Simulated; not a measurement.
Set up this calculation, as the native input.

```
Task                  : relaxation of cell and atoms
Functional            : PBEsol
Potentials or basis   : built-in PAW
Cutoff                : 420 eV (not typed: the program's choice for these potentials)
k mesh                : 8 × 8 × 5
Occupations           : fermi-dirac, width 0.05 eV
Spin                  : no spin polarisation
Target pressure       : 30 GPa
Target pressure (GPa) : 30
```

Crystal: SnSe2.

```
CELL_PARAMETERS angstrom
3.81100 0.00000 0.00000
-1.90550 3.30042 0.00000
0.00000 0.00000 6.13600
ATOMIC_POSITIONS crystal
Sn 0.00000 0.00000 0.00000
Se 0.66667 0.33333 0.75100
Se 0.33333 0.66667 0.24900
```

The input as run:

input.yaml

```yaml
crystal:
  lattice:
    - [3.811, 0.0, 0.0]
    - [-1.9055, 3.3004228138, 0.0]
    - [0.0, 0.0, 6.136]
  atoms:
    - { symbol: Sn, position: [0.0, 0.0, 0.0] }
    - { symbol: Se, position: [0.6666666667, 0.3333333333, 0.751] }
    - { symbol: Se, position: [0.3333333333, 0.6666666667, 0.249] }
hamiltonian:
  xc: pbesol
  pseudopotentials: { kind: paw }
kpoints:
  mp_grid: { grid: [8, 8, 5] }
scf:
  occupations: { method: fermi_dirac, width: 0.05 }
output:
  forces: true
  stress: true
  eigenvalues: true
  write_density: true
  write_potential: true
  elf: true
  volumetric_format: npy
relax:
  f_tol: 0.01
  max_steps: 40
  cell: { stress_tol: 0.05, p_target: 30.0 }
```

Potentials or basis: built-in PAW.

The run is started by

```sh
$ dft run input.yaml --threads 2 --pin off --max-ram 5632MiB --backend cpu --events-out ev --progress --plain --runs-dir out
```

It gave:

The relaxed volume is 18.45 Å³/atom and the relaxed cell is a = 3.527 Å, b = 3.527 Å, c = 5.138 Å, α = 90.00°, β = 90.00°, γ = 120.00°. The space group after relaxing (to 0.05 Å) is P-3m1 (No. 164). The energy change on relaxing (the enthalpy is what falls) is +428.8 meV/atom and the ionic steps are 9. The pressure after relaxing is 30.0 GPa, the largest force after relaxing is 0.006 eV/Å and the band gap on the k mesh is none (metal or under the smearing width).

Caveat: the volume moved by over 15 %; the plane-wave basis is chosen anew once the cell has moved, so the energies of steps on either side of that aren't comparable; this functional lacks dispersion, which binds the layers, so the pressure and a relaxed spacing across them are unreliable; the PAW data sets come from PBE, with cores solved anew for the run's functional, which leaves a small shift of forces and pressure.

Wall time 28 s on 2 threads of Arm Neoverse V1 (shared host), peak memory 0.41 GiB.
